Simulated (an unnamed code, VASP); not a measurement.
# Cross-check of PC63 (substitutional P in diamond) between VASP and the unnamed code, part 3 of 4

Aim: how closely do two programs agree when they are given the same cell, functional and k mesh? Of the first pair: The cell is taken from a series of runs on this material, whose earlier steps may have relaxed, scaled, displaced or heated it; both programs get it as it stands.

VASP 6.6.1 and the unnamed code.

So far. Step 3 (VASP: single point, PBE, pair 1): The run ends at a pressure of 5.48 GPa, with forces up to 0.28 eV/Å.

### Step 6. VASP: single point, PBE, start cell, pair 2

Level of this step: PBE, spin-polarised from a ferromagnetic start; plane waves and PAW (C, P) (VASP).

The same cell, functional, mesh and smearing now go to VASP, with its own data sets.

File INCAR:

```
SYSTEM = PC63
PREC = Accurate
ENCUT = 520
EDIFF = 1E-06
NELM = 200
ISMEAR = -1
SIGMA = 0.01
LREAL = Auto
ALGO = Normal
GGA = PE
NBANDS = 176
ISPIN = 2
MAGMOM = -0 -0 -0 0.03 0 0 0 0 0 0 0.01 0 0 0 0 0 0 0 0.01 0 0 0 0 0 0 0.01 0.02 0 0 0.01 0.01 0 0 0 0.01 0 0 0 0 0 0.01 0 0.02 0 0.01 0 0.01 0.01 0 0 0.02 0.01 0 0 0.01 0 0 0 0 0 0 0 0 0.06
LORBIT = 11
LWAVE = .FALSE.
LCHARG = .FALSE.
ISIF = 2
ISYM = 0
NUPDOWN = 1
LASPH = .TRUE.
GGA_COMPAT = .FALSE.
NCORE = 2
```

File POSCAR:

```
PC63
1.0
    7.1334800000      0.0000000000      0.0000000000
    0.0000000000      7.1334800000      0.0000000000
    0.0000000000      0.0000000000      7.1334800000
C P
63 1
Direct
    0.9983622299      0.0048210691      0.2451829962
    0.9955100456      0.2496603341      0.0053715718
    0.2449745426      0.0028648009      0.9960419038
    0.2441682040      0.2520438832      0.2466922175
    0.1313844014      0.1221445914      0.3745371123
    0.1259151214      0.3813974386      0.1222863175
    0.3814763622      0.1226027128      0.1261994146
    0.0001853233      0.0047871446      0.7448835631
    0.0040736078      0.2557031070      0.5000958859
    0.2440399356      0.0035788984      0.5008926919
    0.2512331989      0.2472868782      0.7436559716
    0.1256925091      0.1191969417      0.8711305001
    0.1234021824      0.3782742785      0.6309879610
    0.3799182166      0.1266855728      0.6297009314
    0.3741066072      0.3731450849      0.8816999557
    0.9992954350      0.5069144373      0.2509072711
    0.9957220038      0.7546843897      0.0029807331
    0.2456115388      0.5044734127      0.0031398420
    0.2473558488      0.7555247929      0.2534078739
    0.1316077146      0.6250159810      0.3773379893
    0.1206185480      0.8804483926      0.1245019261
    0.3776927951      0.6209928394      0.1199187493
    0.3688712942      0.8718231494      0.3762149750
    0.9999513561      0.4993377706      0.7569776603
    0.9992500154      0.7475578540      0.4934730314
    0.2514333817      0.5068364950      0.4994194979
    0.2493027246      0.7519116897      0.7432926145
    0.1262327784      0.6194853003      0.8791469241
    0.1245477663      0.8781556828      0.6312422548
    0.3742487538      0.6253804595      0.6180415449
    0.3721858055      0.8814144008      0.8747451454
    0.5002416773      0.9981034502      0.2567434128
    0.4992050163      0.2554561028      0.9956723787
    0.7487555863      0.0033429686      0.9939663390
    0.7563253840      0.2520459860      0.2477789242
    0.6253213018      0.1243756203      0.3819738753
    0.6253420490      0.3746128117      0.1180098633
    0.8696713245      0.1270989755      0.1209591952
    0.8686681676      0.3749610288      0.3780059662
    0.4940069924      0.9964201203      0.7506302674
    0.4983259223      0.2537514649      0.4943208644
    0.7528737727      0.9958014882      0.5048210691
    0.7499509356      0.2501616322      0.7429929011
    0.6227731766      0.1284849751      0.8693409107
    0.6290494962      0.3711153602      0.6207999462
    0.8737152133      0.1185097596      0.6273141580
    0.8801439129      0.3761995548      0.8703924312
    0.4973044012      0.5064651474      0.2502540135
    0.4958554590      0.7484076496      0.9945762797
    0.7474581831      0.5063539815      0.9984854517
    0.7453278063      0.7449257585      0.2487547452
    0.6260599315      0.6311779104      0.3718631019
    0.6307479659      0.8786551585      0.1266522090
    0.8741604378      0.6197872567      0.1203901882
    0.8706593416      0.8774100439      0.3700523447
    0.4997074359      0.4931388327      0.7485974587
    0.5028031199      0.7437201758      0.4986452615
    0.7539725351      0.4944660951      0.4983496134
    0.7447185665      0.7541971100      0.7519028581
    0.6266044063      0.6317111704      0.8737694646
    0.6231848971      0.8733326511      0.6184384059
    0.8732732131      0.6182271486      0.6255244285
    0.8699776266      0.8773623813      0.8707193404
    0.3730742919      0.3751387822      0.3682619142
```

File KPOINTS:

```
Points of the shifted mesh
1
Reciprocal
 0.2500000000  0.2500000000  0.2500000000 1
```

PAW data sets: C and P (PBE family, release 64).

Launch:

```
mpirun -np 8 vasp_std
```

Numbers of over 12 decimals in the logs are rounded to 6 here.

The program printed:

```text
[banner, memory and clock lines left out]
running    8 mpi-ranks, on    1 nodes
[...]
LDA part: xc-table for (Slater+PW92), standard interpolation
 POSCAR, INCAR and KPOINTS ok, starting setup
[...]
entering main loop
       N       E                     dE             d eps       ncg     rms          rms(c)
DAV:   1     0.820832780540E+03    0.82083E+03   -0.13636E+05   704   0.143E+03
DAV:   2    -0.518362073306E+03   -0.13392E+04   -0.12720E+04   864   0.286E+02
DAV:   3    -0.586377305439E+03   -0.68015E+02   -0.67303E+02   896   0.612E+01
DAV:   4    -0.587652748860E+03   -0.12754E+01   -0.12694E+01   896   0.839E+00
[...]
DAV:  15    -0.565231801323E+03   -0.21774E-05   -0.49454E-06   720   0.608E-03    0.106E-02
DAV:  16    -0.565231802496E+03   -0.11725E-05   -0.19156E-06   504   0.323E-03    0.665E-03
DAV:  17    -0.565231803030E+03   -0.53487E-06   -0.59175E-07   472   0.245E-03
   1 F= -.56523180E+03 E0= -.56523162E+03  d E =-.360758E-03  mag=     1.0000
```

Hardware: 8 MPI ranks of Intel Xeon Platinum 8488C (Sapphire Rapids), shared host.

OUTCAR, selected parts (step 6):

```text
  FREE ENERGIE OF THE ION-ELECTRON SYSTEM (eV)
  ---------------------------------------------------
  free  energy   TOTEN  =      -565.2318030305 eV

  energy  without entropy=     -565.2314422727  energy(sigma->0) =     -565.23162265

 magnetization (x)
# of ion       s       p       d       tot
------------------------------------------
    1        0.000   0.000   0.000   0.001
    2        0.008   0.005   0.000   0.014
    3        0.004   0.001   0.000   0.005
    4        0.002   0.001   0.000   0.003
    5        0.000   0.002   0.000   0.002
    6        0.002   0.004   0.000   0.006
    7        0.002   0.004   0.000   0.006
    8       -0.000  -0.000   0.000  -0.001
    9        0.009   0.004   0.000   0.013
   10        0.005   0.001   0.000   0.006
   11       -0.000  -0.001   0.000  -0.001
   12        0.000   0.001   0.000   0.002
   13        0.011   0.016   0.000   0.026
[...]
--------------------------------------------------
tot          0.181   0.193   0.000   0.374

[... 1 further part left out ...]
```

The run ends at a pressure of 17.43 GPa, with forces up to 12 eV/Å.

### Step 7. Comparison

What differs besides the data sets and the points named for the pairs above, as far as they apply: VASP starts from the moments at which the unnamed code ended. Total energies have different zeros and are not compared.

Forces on 7 of the 64 atoms, those with the largest forces and the largest differences (eV/Å; atoms numbered as in POSCAR):

```tsv
atom	unnamed code x, y, z	VASP x, y, z
C4	-3.843, -6.387, -5.330	-3.732, -6.292, -5.232
C5	-2.868, 1.798, -0.440	-2.881, 1.801, -0.439
C22	-1.235, 3.085, 0.657	-1.238, 3.098, 0.669
C26	-4.799, 2.549, 4.241	-4.741, 2.447, 4.177
C39	3.341, 0.111, -1.621	3.357, 0.109, -1.628
C41	6.396, -7.200, 6.704	6.274, -7.103, 6.609
C48	5.647, 3.972, -5.722	5.562, 3.859, -5.639
```

The forces differ by 26 meV/Å r.m.s., which is 1.4 % of the r.m.s. force of 1.883 eV/Å (both taken over all components). Moments aren't recorded for both runs of this pair, so they may hold unlike magnetic states.

### Step 8. The unnamed code: single point, PBE, pair 3

A single point takes one fixed geometry, so differences don't come from the geometry; what else differs is listed under the comparison.

The cell is taken from a series of runs on this material, whose earlier steps may have relaxed, scaled, displaced or heated it; both programs get it as it stands.

File input.yaml:

```yaml
crystal:
  lattice:
    - [7.13348, 0.0, 0.0]
    - [0.0, 7.13348, 0.0]
    - [0.0, 0.0, 7.13348]
  atoms:
    - { symbol: C, position: [-0.001905896, -0.000479027, 0.249210431] }
    - { symbol: C, position: [-0.001908926, 0.25102605, -0.002279706] }
    - { symbol: C, position: [0.249589673, -0.000486316, -0.00227888] }
    - { symbol: C, position: [0.23964973, 0.241090037, 0.239266769] }
    - { symbol: C, position: [0.12166722, 0.123102379, 0.374195406] }
    - { symbol: C, position: [0.121669772, 0.376019551, 0.121292331] }
    - { symbol: C, position: [0.374582206, 0.123103338, 0.121292612] }
    - { symbol: P, position: [0.380696342, 0.382135495, 0.380283873] }
    - { symbol: C, position: [-0.000740674, 0.000679261, 0.748769368] }
    - { symbol: C, position: [-0.001849886, 0.250658744, 0.498958349] }
    - { symbol: C, position: [0.249221567, -0.0004225, 0.498955276] }
    - { symbol: C, position: [0.248869209, 0.250307119, 0.749743556] }
    - { symbol: C, position: [0.124312469, 0.125739674, 0.873954453] }
    - { symbol: C, position: [0.118885443, 0.377274739, 0.627887276] }
    - { symbol: C, position: [0.375834698, 0.120315006, 0.627891488] }
    - { symbol: C, position: [0.374195358, 0.375629628, 0.874203344] }
    - { symbol: C, position: [-0.001839648, 0.500786703, 0.24883917] }
    - { symbol: C, position: [-0.000737482, 0.750568088, -0.001112809] }
    - { symbol: C, position: [0.249220518, 0.50078529, -0.002219342] }
    - { symbol: C, position: [0.2488777, 0.751544069, 0.248494133] }
    - { symbol: C, position: [0.118889162, 0.62970423, 0.375451809] }
    - { symbol: C, position: [0.124314347, 0.875741594, 0.123940898] }
    - { symbol: C, position: [0.375835321, 0.629710661, 0.118512788] }
    - { symbol: C, position: [0.374196906, 0.876006895, 0.373801561] }
    - { symbol: C, position: [-0.003117099, 0.500453084, 0.750758431] }
    - { symbol: C, position: [-0.003119056, 0.752578539, 0.498629162] }
    - { symbol: C, position: [0.232466998, 0.513748403, 0.511923946] }
    - { symbol: C, position: [0.247995225, 0.753220216, 0.751403338] }
    - { symbol: C, position: [0.123843712, 0.626593146, 0.874286477] }
    - { symbol: C, position: [0.123845891, 0.876095006, 0.624777101] }
    - { symbol: C, position: [0.373145229, 0.628583362, 0.626765068] }
    - { symbol: C, position: [0.374439664, 0.876322843, 0.874519267] }
    - { symbol: C, position: [0.499356542, -0.000412323, 0.248838751] }
    - { symbol: C, position: [0.499356058, 0.250658798, -0.002216122] }
    - { symbol: C, position: [0.749149531, 0.000689103, -0.001105889] }
    - { symbol: C, position: [0.750123924, 0.250316329, 0.248492902] }
    - { symbol: C, position: [0.628282759, 0.120318851, 0.375455853] }
    - { symbol: C, position: [0.628285786, 0.377276162, 0.118516129] }
    - { symbol: C, position: [0.874324742, 0.125750157, 0.123944172] }
    - { symbol: C, position: [0.874585397, 0.375633943, 0.37380484] }
    - { symbol: C, position: [0.499024982, -0.001690061, 0.750759014] }
    - { symbol: C, position: [0.512306738, 0.233905031, 0.511921725] }
    - { symbol: C, position: [0.751158851, -0.0016958, 0.498633495] }
    - { symbol: C, position: [0.751801789, 0.24942676, 0.751409878] }
    - { symbol: C, position: [0.625173734, 0.12527426, 0.874293233] }
    - { symbol: C, position: [0.62715964, 0.374581804, 0.626774292] }
    - { symbol: C, position: [0.874675838, 0.125270488, 0.6247816] }
    - { symbol: C, position: [0.874902087, 0.375874969, 0.874522375] }
    - { symbol: C, position: [0.512314589, 0.513757723, 0.232092937] }
    - { symbol: C, position: [0.499026699, 0.752576143, -0.003493092] }
    - { symbol: C, position: [0.751158821, 0.500461315, -0.003490795] }
    - { symbol: C, position: [0.751798117, 0.753222594, 0.247619882] }
    - { symbol: C, position: [0.627163954, 0.628598213, 0.372754324] }
    - { symbol: C, position: [0.625172683, 0.876097454, 0.12347313] }
    - { symbol: C, position: [0.874676006, 0.626598384, 0.123473004] }
    - { symbol: C, position: [0.874905478, 0.876327409, 0.374055782] }
    - { symbol: C, position: [0.498607076, 0.500039635, 0.748186179] }
    - { symbol: C, position: [0.498607566, 0.749999094, 0.498214592] }
    - { symbol: C, position: [0.748576684, 0.500039907, 0.49821594] }
    - { symbol: C, position: [0.748521093, 0.749940124, 0.748141557] }
    - { symbol: C, position: [0.624441822, 0.625864153, 0.872902335] }
    - { symbol: C, position: [0.624441388, 0.874696207, 0.624047498] }
    - { symbol: C, position: [0.87327487, 0.625863802, 0.624044912] }
    - { symbol: C, position: [0.874248615, 0.875672045, 0.873885075] }
  host:
    repeats: [2, 2, 2]
    atoms:
      - { symbol: C, position: [0.0, 0.0, 0.5] }
      - { symbol: C, position: [0.0, 0.5, 0.0] }
      # ... 6 more atoms of the perfect host
basis:
  ecutwfc: 420
  xc_grid: 2
hamiltonian:
  xc: pbe
kpoints:
  mp_grid: { grid: [2, 2, 2], shift: [0.5, 0.5, 0.5] }
magnetization:
  spin_polarized: true
  initial_magnetization: 1
  spin_locking: { lock_magnetization: hard }
scf:
  occupations: { method: fermi_dirac, width: 0.01 }
  max_iter: 120
output:
  forces: true
  charged_corrections:
    epsilon: 5.84
    static_epsilon: 5.84
    defect_position: [0.375, 0.375, 0.375]
  eigenvalues: true
checkpoint:
  read: "../relax1.run"
  write: "../point1.run"
  compress: false
  write_wavefunctions: true
  write_every: 100000
```

Launch:

```
dft run input.yaml --threads 2 --pin off --max-ram 3768MiB --backend cpu --events-out ev --progress --plain --runs-dir out
```

The program printed:

```text
[...]
Crystal: 64 atoms, lattice volume = 362.998 Å³
Basis set: ecut = 420 eV, 7123 PW (Γ), exchange–correlation on 96×96×96 points (8 copies of the dense FFT grid, shifted against one another)
Bands: 193, of which v1, the nominal top of the filled ones, is band 129 counted from 1 (128 counted from 0)
Symmetry: 1 space group operations
[...]
k-points: 4 of 8 (time reversal used)
[...]
atom  64  C     -0.06813337    -0.06808946    -0.07196354
  max |Σ_I F_I| component: 2.13e-6 eV/Å
--- Band table (eV; the first three rows and the last of 8) ---
  k-point 0 ↑: bands = [... 125 lower, 11.7796, 12.9078, 12.9079, 17.7985, 18.1196, 18.1201, 18.6129, 18.6130, ... 60 higher]
  k-point 1 ↑: bands = [... 125 lower, 11.8425, 12.9012, 12.9989, 17.8583, 18.2036, 18.2329, 18.5907, 18.6104, ... 60 higher]
  k-point 2 ↑: bands = [... 125 lower, 11.8425, 12.9012, 12.9989, 17.8582, 18.2030, 18.2328, 18.5909, 18.6106, ... 60 higher]
  k-point 3 ↓: bands = [... 125 lower, 11.8715, 12.9171, 13.0184, 18.1929, 18.2748, 18.2816, 18.6397, 18.6435, ... 60 higher]
```

It took 58 s on 2 threads of Arm Neoverse V2, shared host; peak memory 1.2 GiB.

(Continued in part 4 of 4.)

[Lines on the potential files, build, host, timing and source positions are cut from VASP's logs without a mark.]

[Logs are printed without paths, hosts, clocks, repeated set-up lines and the standing remarks that a program may print on its own settings, such as how far it seeks lower states.]

[Hosts, paths, dates, database ids (printed as entryN), source tags and the programs' standing remarks are cut or masked in the printed files.]

[VASP runs that did not converge can be left out without a line of their own.]
